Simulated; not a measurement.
LDA, PBE, PBEsol and r²SCAN on TePb

```
Te Pb
1.0
     4.00229    0.00000    0.00000
     0.00000    4.00229    0.00000
     0.00000    0.00000    4.00229
Te Pb
1 1
Cartesian
  2.0011 2.0011 2.0011
  0.0000 0.0000 0.0000
```

Atom numbers follow the list: Te1, Pb2.

The cell is the one relaxed in the Materials Project (mp-20943), not relaxed further here; entries there can be hypothetical.

Spin–orbit coupling is left out, though it moves levels of the heavy atoms by tenths of an eV or more.

One fixed cell is solved with several functionals by full-potential LAPW, scalar-relativistically. A positive pressure means that the functional wants a larger cell.

Settings: a Γ-centred 10×10×10 k mesh, Fermi–Dirac smearing of 0.08 eV, basis error target 1 meV/atom, no spin polarisation.

```tsv
setting	P (GPa)	lowest level at Γ above −25 eV, from the valence-band top or, without a gap, the Fermi level (eV)
PBE	?	-17.07
LDA	-4.12	-16.94
PBEsol	-2.88	-16.97
r²SCAN	-0.45	?
```

Fill in "P (GPa)" for the row "PBE".

-0.23.

What belongs in the row "r²SCAN", column "lowest level at Γ above −25 eV, from the valence-band top or, without a gap, the Fermi level (eV)"?

-17.85.

Cost: 4 timed runs behind this (inputs of 2 atoms) needed 18 to 32 s of wall time each, on one thread of Arm Neoverse V1 or Arm Neoverse V2. Launch command: `dft run input.yaml --threads 1 --pin off --max-ram 2048MiB --backend cpu --events-out ev --progress --plain --runs-dir out`. The hosts were shared with other jobs. The program was a development build.
